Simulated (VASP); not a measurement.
# TiO (P-62m) in VASP: notebook

Runs on TiO. Level: PBE. Tasks: single point.

Everything below comes from runs of VASP 6.6.1. Logs are shortened: lines on timing, memory, paths and dates and some standing lists are left out, and cuts for length are marked.

**1. The crystal as given**

Symmetry: P-62m, No. 189, hexagonal system. Conventional cell: a = 4.989 Å, b = 4.989 Å, c = 2.873 Å, α = 90.00°, β = 90.00°, γ = 120.00°. Ti (site symmetry -62m) has 3 O at 1.97 Å as nearest neighbours. Ti (site symmetry -6) has 6 O at 2.10 Å as nearest neighbours. O (site symmetry m2m) is surrounded by 5 Ti at 1.97 to 2.10 Å.

The cell comes from a database or a generator and needn't be the stable form of this composition.

**2. Single point, PBE**

The input, INCAR:

```
ADDGRID = F
ALGO = Normal
EDIFF = 1E-6
ENCUT = 450
GGA = PE
ISIF = 2
ISMEAR = 0
LASPH = T
LCHARG = F
LREAL = F
LWAVE = F
NELM = 100
PREC = Accurate
SIGMA = 0.05
```

The input, KPOINTS:

```
k-points
0
Gamma
  3 3 4
```

The input, POSCAR:

```
TiO
1.0
    4.9890877720      0.0000000000      0.0000000000
   -2.4945438860      4.3206767523      0.0000000000
    0.0000000000      0.0000000000      2.8733134400
Ti O
3 3
Direct
    0.0000000000      0.0000000000      0.0000000000
    0.3333333333      0.6666666667      0.5000000000
    0.6666666667      0.3333333333      0.5000000000
    0.0000000000      0.3944407600      0.0000000000
    0.3944407600      0.0000000000      0.0000000000
    0.6055592400      0.6055592400      0.0000000000
```

Potentials or basis: VASP PAW PBE potentials, release 64 (Ti_sv, O).

Run with:

```sh
cat potpaw_PBE.64/Ti_sv/POTCAR potpaw_PBE.64/O/POTCAR > POTCAR
mpirun -np 1 vasp_std > vasp.out
```

OUTCAR:

```text
EDIFF = 1E-6
   ENCUT = 450
   GGA = PE
   ISIF = 2
   ISMEAR = 0
   LASPH = T
   LREAL = F
   NELM = 100
   PREC = Accurate

 Found      9 irreducible k-points:

 Following reciprocal coordinates:
            Coordinates               Weight
  0.000000  0.000000  0.000000      1.000000
  0.333333  0.000000  0.000000      6.000000
  0.333333  0.333333  0.000000      2.000000
  0.000000  0.000000  0.250000      2.000000
  0.333333  0.000000  0.250000     12.000000
  0.333333  0.333333  0.250000      4.000000
   k-points           NKPTS =      9   k-points in BZ     NKDIM =      9   number of bands    NBANDS=     32
   number of dos      NEDOS =    301   number of ions     NIONS =      6
   total plane-waves  NPLWV =  25920
   dimension x,y,z NGX =    36 NGY =   36 NGZ =   20
   dimension x,y,z NGXF=    72 NGYF=   72 NGZF=   40
   ions per type =               3   3
   NGX,Y,Z   is equivalent  to a cutoff of  12.00, 12.00, 11.57 a.u.
   NGXF,Y,Z  is equivalent  to a cutoff of  23.99, 23.99, 23.14 a.u.
 SYSTEM =  unknown system
   PREC   = accura    normal or accurate (medium, high low for compatibility)
   ISTART =      0    job   : 0-new  1-cont  2-samecut
   ICHARG =      2    charge: 1-file 2-atom 10-const
   ISPIN  =      1    spin polarized calculation?
   LNONCOLLINEAR =      F non collinear calculations
   LSORBIT =      F    spin-orbit coupling
   LASPH  =      T    aspherical Exc in radial PAW
   ENCUT  =  450.0 eV  33.07 Ry    5.75 a.u.   8.63  8.63  4.97*2*pi/ulx,y,z
   NELM   =    100;   NELMIN=  2; NELMDL= -5     # of ELM steps
   EDIFF  = 0.1E-05   stopping-criterion for ELM
   LREAL  =      F    real-space projection
   EDIFFG = 0.1E-04   stopping-criterion for IOM
   NSW    =      0    number of steps for IOM
   IBRION =     -1    ionic relax: 0-MD 1-quasi-New 2-CG
   NFREE  =      0    steps in history (QN), initial steepest desc. (CG)
   ISIF   =      2    stress and relaxation
   ISYM   =      2    0-nonsym 1-usesym 2-fastsym
   POTIM  = 0.5000    time-step for ionic-motion
   TEBEG  =    0.0;   TEEND  =   0.0 temperature during run
   PSTRESS=    0.0 pullay stress
   NELECT =      54.0000    total number of electrons
   NUPDOWN=      -1.0000    fix difference up-down
   EMIN   =  10.00;   EMAX   =-10.00  energy-range for DOS
   EFERMI =   0.00;   METHOD = LEGACY
   ISMEAR =     0;   SIGMA  =   0.05  broadening in eV -4-tet -1-fermi 0-gaus
   EFERMI_NEDOS =   21; number of points for ismear=-14 and -15
   IALGO  =     38    algorithm
   IMIX   =      4    mixing-type and parameters
     AMIX     =   0.40;   BMIX     =  1.00
     AMIX_MAG =   1.60;   BMIX_MAG =  1.00
  volume/ion in A,a.u.               =      10.32        69.66
  Fermi-wavevector in a.u.,A,eV,Ry     =   1.563942  2.955423 33.278709  2.445916
  Thomas-Fermi vector in A             =   2.666639
   LORBIT       =      0    0 simple, 1 ext, 2 COOP (PROOUT), +10 PAW based schemes
   GGA     = PE    functional components
   LHFCALC =     F    Hartree Fock is set to
   AEXX    =    0.0000 exact exchange contribution
   IVDW    =     0    specifies the selected vdW correction
   LEPSILON=     F    determine dielectric tensor
   LRPA    =     F    only Hartree local field effects (RPA)
 non-spin polarized calculation
 Gauss-broadening in eV      SIGMA  =   0.05
  energy-cutoff  :      450.00
  volume of cell :       61.94
 maximum number of plane-waves:      1366
 NGX is ok and might be reduce to    36
   NGX = 17   NGY = 17   NGZ =  9

 number of electron      54.0000021 magnetization

 Free energy of the ion-electron system (eV)
  ---------------------------------------------------
  ext. energy  EPLUGINS =         0.00000000
  ---------------------------------------------------
  free energy    TOTEN  =       -53.79598024 eV

  energy without entropy =      -53.79598024  energy(sigma->0) =      -53.79598024

 E-fermi :  10.6986     XC(G=0): -12.4678

 val. band max:       10.4565960078   @ k =   0.3333   0.0000   0.5000
 cond. band min:      10.9398667198   @ k =   0.3333   0.0000   0.0000
 fundamental gap:      0.4832707120
 Fermi energy:        10.6985511969

 k-point     1 :       0.0000    0.0000    0.0000
  band No.  band energies     occupation
      1     -47.6247      2.00000
      2     -47.5459      2.00000
      3     -47.0803      2.00000
      4     -24.0830      2.00000
      5     -24.0830      2.00000
      6     -23.7914      2.00000
[... 24 lines left out ...]
     31      11.4642      0.00000
     32      11.4642      0.00000

 k-point     2 :       0.3333    0.0000    0.0000
  band No.  band energies     occupation
      1     -47.6075      2.00000
      2     -47.5624      2.00000
      3     -47.0815      2.00000
      4     -24.1366      2.00000
      5     -24.0399      2.00000
      6     -23.7868      2.00000
[... 24 lines left out ...]
     31      11.7073      0.00000
     32      11.8060      0.00000

 k-point     3 :       0.3333    0.3333    0.0000
  band No.  band energies     occupation
      1     -47.5847      2.00000
      2     -47.5847      2.00000
      3     -47.0821      2.00000
      4     -24.1131      2.00000
      5     -23.9550      2.00000
      6     -23.9550      2.00000
[... 24 lines left out ...]
     31      11.7230      0.00000
     32      12.2438      0.00000

 k-point     4 :       0.0000    0.0000    0.2500
  band No.  band energies     occupation
      1     -47.5955      2.00000
      2     -47.5199      2.00000
      3     -47.0588      2.00000
      4     -24.0835      2.00000
      5     -24.0127      2.00000
      6     -24.0127      2.00000
[... 24 lines left out ...]
     31      11.6832      0.00000
     32      11.6832      0.00000

 k-point     5 :       0.3333    0.0000    0.2500
  band No.  band energies     occupation
      1     -47.5793      2.00000
      2     -47.5357      2.00000
      3     -47.0594      2.00000
      4     -24.0744      2.00000
      5     -24.0501      2.00000
      6     -23.9904      2.00000
[... 24 lines left out ...]
     31      11.9812      0.00000
     32      12.0799      0.00000

 k-point     6 :       0.3333    0.3333    0.2500
  band No.  band energies     occupation
      1     -47.5573      2.00000
      2     -47.5573      2.00000
      3     -47.0596      2.00000
      4     -24.0499      2.00000
      5     -24.0348      2.00000
      6     -24.0348      2.00000
[... 24 lines left out ...]
     31      11.8345      0.00000
     32      12.2104      0.00000

 [... further k-points ...]

------------------------ aborting loop because EDIFF is reached ----------------------------------------

  FORCE on cell =-STRESS in cart. coord.  units (eV):
  Direction    XX          YY          ZZ          XY          YZ          ZX
  --------------------------------------------------------------------------------------
  -------------------------------------------------------------------------------------
  Total        0.8217621      0.8217621      0.7189563      0.0000000      0.0000000      0.0000000
  in kB       21.2569410     21.2569410     18.5976109      0.0000000      0.0000000      0.0000000
  external PRESSURE =      20.3704976 kB  Pullay stress =       0.0000000 kB

 VOLUME and BASIS-vectors are now :
 -----------------------------------------------------------------------------
  energy-cutoff  :      450.00
  volume of cell :       61.94
      direct lattice vectors                 reciprocal lattice vectors
     4.989087772  0.000000000  0.000000000     0.200437444  0.115722612  0.000000000
    -2.494543886  4.320676752  0.000000000     0.000000000  0.231445224  0.000000000
     0.000000000  0.000000000  2.873313440     0.000000000  0.000000000  0.348030252

 POSITION                                       TOTAL-FORCE (eV/Angst)
 -----------------------------------------------------------------------------------
      0.00000      0.00000      0.00000        -0.000000     -0.000000     -0.000000
     -0.00000      2.88045      1.43666        -0.000000     -0.000000     -0.000000
      2.49454      1.44023      1.43666         0.000000      0.000000     -0.000000
     -0.98395      1.70425      0.00000        -0.007384      0.012789     -0.000000
      1.96790      0.00000      0.00000         0.014767     -0.000000      0.000000
      1.51059      2.61643      0.00000        -0.007384     -0.012789      0.000000
 -----------------------------------------------------------------------------------
    total drift:                                0.000003      0.000006     -0.000002

  FREE ENERGIE OF THE ION-ELECTRON SYSTEM (eV)
  ---------------------------------------------------
  free  energy   TOTEN  =       -53.7959802385 eV

  energy  without entropy=      -53.7959802385  energy(sigma->0) =      -53.79598024
```

OSZICAR:

```text
N       E                     dE             d eps       ncg     rms          rms(c)
DAV:   1     0.748541566416E+03    0.74854E+03   -0.25632E+04   576   0.192E+03
DAV:   2     0.620344025274E+02   -0.68651E+03   -0.67429E+03   584   0.589E+02
DAV:   3    -0.572347757808E+02   -0.11927E+03   -0.11856E+03   912   0.219E+02
DAV:   4    -0.644252297820E+02   -0.71905E+01   -0.71727E+01   832   0.531E+01
DAV:   5    -0.647955723895E+02   -0.37034E+00   -0.37029E+00   856   0.101E+01    0.272E+01
DAV:   6    -0.540187307484E+02    0.10777E+02   -0.86929E+01   888   0.772E+01    0.102E+01
DAV:   7    -0.543152817058E+02   -0.29655E+00   -0.19300E+01   872   0.262E+01    0.851E+00
DAV:   8    -0.538029519479E+02    0.51233E+00   -0.67426E+00   840   0.130E+01    0.508E+00
DAV:   9    -0.538007135304E+02    0.22384E-02   -0.43535E-01   696   0.456E+00    0.874E-01
DAV:  10    -0.537938930938E+02    0.68204E-02   -0.11325E-01   864   0.181E+00    0.591E-01
DAV:  11    -0.537959202929E+02   -0.20272E-02   -0.77560E-03   760   0.783E-01    0.134E-01
DAV:  12    -0.537959850699E+02   -0.64777E-04   -0.78422E-04   848   0.180E-01    0.382E-02
DAV:  13    -0.537959815172E+02    0.35527E-05   -0.47902E-05   824   0.564E-02    0.105E-02
DAV:  14    -0.537959799160E+02    0.16012E-05   -0.63314E-06   656   0.173E-02    0.352E-03
DAV:  15    -0.537959802385E+02   -0.32256E-06   -0.65367E-07   496   0.763E-03
   1 F= -.53795980E+02 E0= -.53795980E+02  d E =-.677817E-12
```

stdout:

```text
POSCAR found type information on POSCAR TiO
 POSCAR found :  2 types and       6 ions
 scaLAPACK will be used
 LDA part: xc-table for (Slater+PW92), standard interpolation
 POSCAR, INCAR and KPOINTS ok, starting setup
 FFT: planning ... GRIDC
 FFT: planning ... GRID_SOFT
 FFT: planning ... GRID
 WAVECAR not read
 entering main loop
```

It took 11 s on 1 thread of Intel Xeon Platinum 8488C (Sapphire Rapids), shared host; peak memory 0.16 GiB.

The run converged, but some of its settings lie outside the range that counts as converged, so its numbers aren't taken as properties of the crystal.

What came out:

- Free energy: -53.7960 eV
- Largest force: 0.015 eV/Å
- Band gap on the k mesh: none (metal or under the smearing width)

Caveat: the k mesh is coarse (spacing up to 0.55 Å⁻¹), so the values aren't converged; the cutoff is under 1.25 times the usual one of these potentials, so pressure, stress and relaxed cells hold a basis-set (Pulay) error; semilocal functionals often make such compounds metallic where correlation or magnetic order opens a gap, which also shifts bond lengths.

**3. Single point, PBE**

INCAR is that of step 2.

KPOINTS is that of step 2.

The input, POSCAR:

```
TiO
1.0
    4.9890877720      0.0000000000      0.0000000000
   -2.4945438860      4.3206767523      0.0000000000
    0.0000000000      0.0000000000      2.8733134400
Ti O
3 3
Direct
    0.0160160000      0.0072290000     -0.0050380000
    0.3235960000      0.6568090000      0.4991360000
    0.6571210000      0.3260330000      0.4740560000
   -0.0081450000      0.3758410000      0.0271620000
    0.3870990000     -0.0125600000      0.0093680000
    0.6028860000      0.6045570000      0.0196310000
```

Potentials or basis: VASP PAW PBE potentials, release 64 (Ti_sv, O).

Run with:

```sh
cat potpaw_PBE.64/Ti_sv/POTCAR potpaw_PBE.64/O/POTCAR > POTCAR
mpirun -np 1 vasp_std > vasp.out
```

Wall time 20 s (1 thread of Intel Xeon Platinum 8488C (Sapphire Rapids), shared host); peak memory 0.17 GiB.

These settings aren't checked as converged: the numbers below hold their error.

What came out:

```yaml
Free_energy: -53.4928 eV
Largest_force: 2.124 eV/Å
Band_gap_on_the_k_mesh: none (metal or under the smearing width)
```

Caveat: the k mesh is coarse (spacing up to 0.55 Å⁻¹), so the values aren't converged; the cutoff is under 1.25 times the usual one of these potentials, so pressure, stress and relaxed cells hold a basis-set (Pulay) error; semilocal functionals often make such compounds metallic where correlation or magnetic order opens a gap, which also shifts bond lengths.

**4. Single point, PBE**

INCAR: that of step 3 with these lines changed.

```diff
@@ -13,2 +13,2 @@
 PREC = Accurate
-SIGMA = 0.05
+SIGMA = 0.5
```

KPOINTS is that of step 3.

The input, POSCAR:

```
TiO
1.0
    4.9890877720      0.0000000000      0.0000000000
   -2.4945438860      4.3206767523      0.0000000000
    0.0000000000      0.0000000000      2.8733134400
Ti O
3 3
Direct
    0.0000000000      0.0000000000      0.0000000000
    0.3333333333      0.6666666667      0.5000000000
    0.6666666667      0.3333333333      0.5000000000
    0.0000000000      0.3944407600      0.0000000000
    0.3944407600      0.0000000000      0.0000000000
    0.6055592400      0.6055592400      0.0000000000
```

Run with:

```sh
cat potpaw_PBE.64/Ti_sv/POTCAR potpaw_PBE.64/O/POTCAR > POTCAR
mpirun -np 1 vasp_std > vasp.out
```

Run time: 11 s. Hardware: 1 thread of Intel Xeon Platinum 8488C (Sapphire Rapids), shared host; peak memory 0.16 GiB.

These settings aren't checked as converged: the numbers below hold their error.

What came out:

```
Free energy            : -53.8539 eV
Largest force          : 0.031 eV/Å
Band gap on the k mesh : none (metal or under the smearing width)
```

Caveat: the k mesh is coarse (spacing up to 0.55 Å⁻¹), so the values aren't converged; the cutoff is under 1.25 times the usual one of these potentials, so pressure, stress and relaxed cells hold a basis-set (Pulay) error; semilocal functionals often make such compounds metallic where correlation or magnetic order opens a gap, which also shifts bond lengths.

**5. Single point, PBE**

INCAR is that of step 4.

KPOINTS is that of step 4.

The input, POSCAR:

```
TiO
1.0
    4.9890877720      0.0000000000      0.0000000000
   -2.4945438860      4.3206767523      0.0000000000
    0.0000000000      0.0000000000      2.8733134400
Ti O
3 3
Direct
    0.0160160000      0.0072290000     -0.0050380000
    0.3235960000      0.6568090000      0.4991360000
    0.6571210000      0.3260330000      0.4740560000
   -0.0081450000      0.3758410000      0.0271620000
    0.3870990000     -0.0125600000      0.0093680000
    0.6028860000      0.6045570000      0.0196310000
```

Run with:

```sh
cat potpaw_PBE.64/Ti_sv/POTCAR potpaw_PBE.64/O/POTCAR > POTCAR
mpirun -np 1 vasp_std > vasp.out
```

It took 21 s on 1 thread of Intel Xeon Platinum 8488C (Sapphire Rapids), shared host; peak memory 0.17 GiB.

These settings aren't checked as converged: the numbers below hold their error.

Results:

```
Free energy            : -53.5661 eV
Largest force          : 2.036 eV/Å
Band gap on the k mesh : none (metal or under the smearing width)
```

Caveat: the k mesh is coarse (spacing up to 0.55 Å⁻¹), so the values aren't converged; the cutoff is under 1.25 times the usual one of these potentials, so pressure, stress and relaxed cells hold a basis-set (Pulay) error; semilocal functionals often make such compounds metallic where correlation or magnetic order opens a gap, which also shifts bond lengths.
